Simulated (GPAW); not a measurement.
# TiAu (P-6m2) in GPAW: tuning use of symmetry

Aim: find the choice of use of symmetry that runs TiAu fastest, at LDA. This setting moves, with any that are tied to it; all else stays.

Program: GPAW 26.7.0. These are calculated values, not measurements. Logs are shortened: lines on timing, memory, paths and dates and some standing lists are left out, and cuts for length are marked. The log counts tension as positive stress, the text compression.

**1. The crystal as given**

Symmetry: P-6m2, No. 187, hexagonal system. The conventional cell has a = 2.986 Å, b = 2.986 Å, c = 4.554 Å, α = 90.00°, β = 90.00°, γ = 120.00°. Au (site symmetry -6m2) is surrounded by 6 Ti at 2.86 Å and 6 Au at 2.99 Å. Ti (site symmetry -6m2) has 6 Au at 2.86 Å and 6 Ti at 2.99 Å as nearest neighbours.

Measurements of this composition are mostly on another form, of space group No. 51.

**2. With use of symmetry default**

File run.py:

```python
from ase.dft.bandgap import bandgap
from ase.io import read, write
from ase.units import GPa
from gpaw import GPAW, PW

atoms = read('TiAu.xyz')

calc = GPAW(mode=PW(600),
            xc='LDA',
            kpts={'size': (8, 8, 5), 'gamma': True},
            occupations={'name': 'fermi-dirac', 'width': 0.05},
            nbands=24,
            convergence={'density': 1e-05, 'energy': 1e-05},
            maxiter=100,
            txt='gpaw.txt')
atoms.calc = calc
energy = atoms.get_potential_energy()
forces = atoms.get_forces()
stress = atoms.get_stress()
calc.write('gs.gpw')
write('result.traj', atoms)
print(f'Energy: {energy:.6f} eV')
print('Forces (eV/A):')
print(forces.round(4))
print('Stress (GPa):', (stress / GPa).round(3))
print('Fermi level:', round(calc.get_fermi_level(), 4), 'eV')
print(f'Gap: {bandgap(calc)[0]:.4f} eV, direct: {bandgap(calc, direct=True)[0]:.4f} eV')
```

File TiAu.xyz:

```xyz
2
Lattice="2.9864759274 0.0000000000 0.0000000000 -1.4932379637 2.5863640209 0.0000000000 0.0000000000 0.0000000000 4.5540180000" Properties=species:S:1:pos:R:3 pbc="T T T"
Au    -0.0000000001      1.7242426807      2.2770090000
Ti     0.0000000000      0.0000000000      0.0000000000
```

Potentials or basis: the program's PAW data sets (release 1.2.1) made for this functional, pw.

On the command line:

```
> OMP_NUM_THREADS=1 python run.py
```

Wall time 33 s (1 thread of Arm Neoverse N1, host not shared); peak memory 0.16 GiB.

Results (log left out):

```
Free energy            : -12.1586 eV
Pressure               : -10.6 GPa
Band gap on the k mesh : none (metal or under the smearing width)
```

**3. With use of symmetry off**

Edit run.py of step 2 so:

```diff
@@ -13,2 +13,3 @@
             convergence={'density': 1e-05, 'energy': 1e-05},
+            symmetry='off',
             maxiter=100,
```

TiAu.xyz is that of step 2.

Potentials or basis: the program's PAW data sets (release 1.2.1) made for this functional, pw.

On the command line:

```
> OMP_NUM_THREADS=1 python run.py
```

Wall time 5.4 min (1 thread of Arm Neoverse N1, host not shared); peak memory 0.36 GiB.

The run converged. Its results:

| Item | Value |
| --- | --- |
| Free energy | -12.1586 eV |
| Pressure | -10.6 GPa |
| Band gap on the k mesh | none (metal or under the smearing width) |

**4. With use of symmetry point_group=False**

Edit run.py of step 3 so:

```diff
@@ -13,3 +13,3 @@
             convergence={'density': 1e-05, 'energy': 1e-05},
-            symmetry='off',
+            symmetry={'point_group': False},
             maxiter=100,
```

TiAu.xyz is that of step 3.

On the command line:

```
> OMP_NUM_THREADS=1 python run.py
```

Wall time 2.8 min (1 thread of Arm Neoverse N1, host not shared); peak memory 0.25 GiB.

It converged, with:

```
Free energy            : -12.1586 eV
Pressure               : -10.6 GPa
Band gap on the k mesh : none (metal or under the smearing width)
```

**5. With use of symmetry symmorphic=False**

Edit run.py of step 4 so:

```diff
@@ -13,3 +13,3 @@
             convergence={'density': 1e-05, 'energy': 1e-05},
-            symmetry={'point_group': False},
+            symmetry={'symmorphic': False},
             maxiter=100,
```

TiAu.xyz is that of step 4.

On the command line:

```
> OMP_NUM_THREADS=1 python run.py
```

Wall time 33 s (1 thread of Arm Neoverse N1, host not shared); peak memory 0.16 GiB.

The run converged. Its results:

```yaml
Free_energy: -12.1586 eV
Pressure: -10.6 GPa
Band_gap_on_the_k_mesh: none (metal or under the smearing width)
```

**6. With use of symmetry time_reversal=False**

Edit run.py of step 5 so:

```diff
@@ -13,3 +13,3 @@
             convergence={'density': 1e-05, 'energy': 1e-05},
-            symmetry={'symmorphic': False},
+            symmetry={'time_reversal': False},
             maxiter=100,
```

TiAu.xyz is that of step 5.

Potentials or basis: the program's PAW data sets (release 1.2.1) made for this functional, pw.

On the command line:

```
> OMP_NUM_THREADS=1 python run.py
```

gpaw.txt:

```text
__  _  _
 | _ |_)|_||  |
 |__||  | ||/\| - 26.7.0

Input parameters:
  mode=PW(ecut=600.0),
  convergence={'density': 1e-05, 'energy': 1e-05},
  kpts=MonkhorstPack(size=(8, 8, 5), gamma=True),
  maxiter=100,
  nbands=24,
  occupations=Occupations(name='fermi-dirac', width=0.05),
  symmetry=Symmetry(time_reversal=False),
  xc=XC(name='LDA')

Diagonalizing LCAO Hamiltonian
Converting LCAO to pw mode

         Au

       Ti

Atoms  # Å, Bohr magnetons
|   | symbol |         x |        y |        z |    initial magnetic moments |
|---|--------|-----------|----------|----------|-----------------------------|
| 0 |     Au | -0.000000 | 1.724243 | 2.277009 | ( 0.0000,  0.0000,  0.0000) |
| 1 |     Ti |  0.000000 | 0.000000 | 0.000000 | ( 0.0000,  0.0000,  0.0000) |

Unit cell  # Å
| periodic |         x |        y |        z |  lengths |     angles |
|----------|-----------|----------|----------|----------|------------|
|      yes |  2.986476 | 0.000000 | 0.000000 | 2.986476 |  90.000000 |
|      yes | -1.493238 | 2.586364 | 0.000000 | 2.986476 |  90.000000 |
|      yes |  0.000000 | 0.000000 | 4.554018 | 4.554018 | 120.000000 |

Number of symmetries: 12
Symmetry operations  # r_c * U_cc + t_c -> r_c
|    | kind |            matrix            |
|----|------|------------------------------|
|  0 |  σ   |  1, 1, 0,  0,-1, 0,  0, 0, 1 |
|  1 |  C2  |  1, 1, 0,  0,-1, 0,  0, 0,-1 |
|  2 |  E   |  1, 0, 0,  0, 1, 0,  0, 0, 1 |
|  3 |  σ   |  1, 0, 0,  0, 1, 0,  0, 0,-1 |
|  4 |  C3  |  0, 1, 0, -1,-1, 0,  0, 0, 1 |
|  5 |  S3  |  0, 1, 0, -1,-1, 0,  0, 0,-1 |
|  6 |  σ   |  0,-1, 0, -1, 0, 0,  0, 0, 1 |
|  7 |  C2  |  0,-1, 0, -1, 0, 0,  0, 0,-1 |
|  8 |  σ   | -1, 0, 0,  1, 1, 0,  0, 0, 1 |
|  9 |  C2  | -1, 0, 0,  1, 1, 0,  0, 0,-1 |
| 10 |  C3  | -1,-1, 0,  1, 0, 0,  0, 0, 1 |
| 11 |  S3  | -1,-1, 0,  1, 0, 0,  0, 0,-1 |

BZ-sampling:
  Number of BZ points: 320
  Number of IBZ points: 45

  Monkhorst-Pack size: [8, 8, 5]
  Monkhorst-Pack shift: [0.0625, 0.0625, 0.0]

K-points  # in reciprocal-cell coordinates
[... 94 lines left out ...]
  Maximum mixing coefficient: 0.75
  Old densities: 10
  SVD Regularization: 0.005
  Good broyden scale: 1.0
  Trust region scale: 1.0
  Backstep threshold: 4.0
  History deletion threshold: 6.0
  Fourier metric: weight=20.0, sigma=0.015

occupation numbers:
  Fermi-Dirac:
    width: 0.0500  # eV

poisson solver:
  ecut: 4800.0  # eV

xc functional:
  name: None

convergence criteria:
- Maximum integral of absolute [dens]ity change: 1e-05 electrons / valence electron
- Maximum [total energy] change in last 3 cyles: 1e-05 eV / valence electron
- Maximum integral of absolute [eigenst]ate change: 4e-08 eV^2 / valence electron
maximum number of iterations: 100

SCF iterations
|iter     | |      energy | eigst |  dens |
|---------|-|-------------|-------|-------|
|iter:   1| |  -14.548623 | -0.04 |       |
|iter:   2| |  -13.130129 | -2.12 | -0.84 |
|iter:   3| |  -12.468668 | -2.14 | -1.08 |
|iter:   4| |  -12.163006 | -1.96 | -1.31 |
|iter:   5| |  -12.150311 | -3.60 | -1.95 |
|iter:   6| |  -12.144132 | -3.35 | -2.18 |
|iter:   7| |  -12.142924 | -4.84 | -2.51 |
|iter:   8| |  -12.142710 | -5.39 | -2.91 |
|iter:   9| |  -12.142704c| -6.35 | -3.57 |
|iter:  10| |  -12.142703c| -7.95c| -4.43 |
|iter:  11| |  -12.142703c| -7.83c| -4.93 |
|iter:  12| |  -12.142703c| -8.58c| -5.32c|

Converged in 12 steps
Energy contributions relative to reference atoms: (reference = -539487.521995)

Energy contributions:
  Kinetic:         -14.472951
  Coulomb:          11.390488
  Zero:              0.173088
  External:          0.000000
  Xc:               -9.217398
  Entropy:          -0.031861
  Spinorbit:         0.000000
  ----------------------------
  Free energy:     -12.158633
  Extrapolated:    -12.142703

dipole moment: (-7.804811, -6.508182, -14.545307)  # |e|*Ang

Fermi level: 8.837
Eigenvalues  # (at kpt = [0.000, 0.000, 0.000])
| band index |      eig [eV] | occ [0-2] |
|------------|---------------|-----------|
|          0 |       -47.602 |     2.000 |
|        ... |               |           |
|          3 |       -23.900 |     2.000 |
|          4 |         0.244 |     2.000 |
|          5 |         2.780 |     2.000 |
|          6 |         4.155 |     2.000 |
|          7 |         4.155 |     2.000 |
|          8 |         5.105 |     2.000 |
[... 8 lines left out ...]
|         17 |        23.374 |     0.000 |
|         18 |        26.028 |     0.000 |
|        ... |               |           |
|         23 |        29.059 |     0.000 |

No gap
No difference between direct/indirect transitions

Forces  # eV/Ang
|        x |       y |       z |
|----------|---------|---------|
|  0.00000 | 0.00000 | 0.00000 |  # Au   0
| -0.00000 | 0.00000 | 0.00000 |  # Ti   1

Stress tensor  # eV/Ang^3
|        x |        y |        z |
|----------|----------|----------|
| 0.063095 | 0.000000 | 0.000000 |
| 0.000000 | 0.063095 | 0.000000 |
| 0.000000 | 0.000000 | 0.073134 |

# Writing to gs.gpw (mode='')
```

stdout:

```text
Energy: -12.142703 eV
Forces (eV/A):
[[ 0.  0.  0.]
 [-0.  0.  0.]]
Stress (GPa): [10.109 10.109 11.717  0.     0.     0.   ]
Fermi level: 8.8372 eV
Gap: 0.0000 eV, direct: 0.0000 eV
```

Wall time 47 s (1 thread of Arm Neoverse N1, host not shared); peak memory 0.16 GiB.

Results:

| Property | Result |
| --- | --- |
| Free energy | -12.1586 eV |
| Pressure | -10.6 GPa |
| Band gap on the k mesh | none (metal or under the smearing width) |

**7. Summary**

```tsv
use of symmetry	energy less the last converged row (meV/atom)	SCF cycles	wall time (s)	peak memory (GiB)
default	0.00	12	33	0.16
off	0.00	12	320	0.36
point_group=False	0.00	12	170	0.25
symmorphic=False	0.00	12	33	0.16
time_reversal=False	0.00	12	47	0.16
```

Fastest here: default (33 s), level within noise with symmorphic=False; slowest of those that converged: off (320 s). These are single runs, one after another on one machine, so differences under about a fifth mean little.

Caveats: with these Cu and Au data sets, volumes or pressures lay over 1.5 % or 2 GPa off other programs in two to four cells of ten.
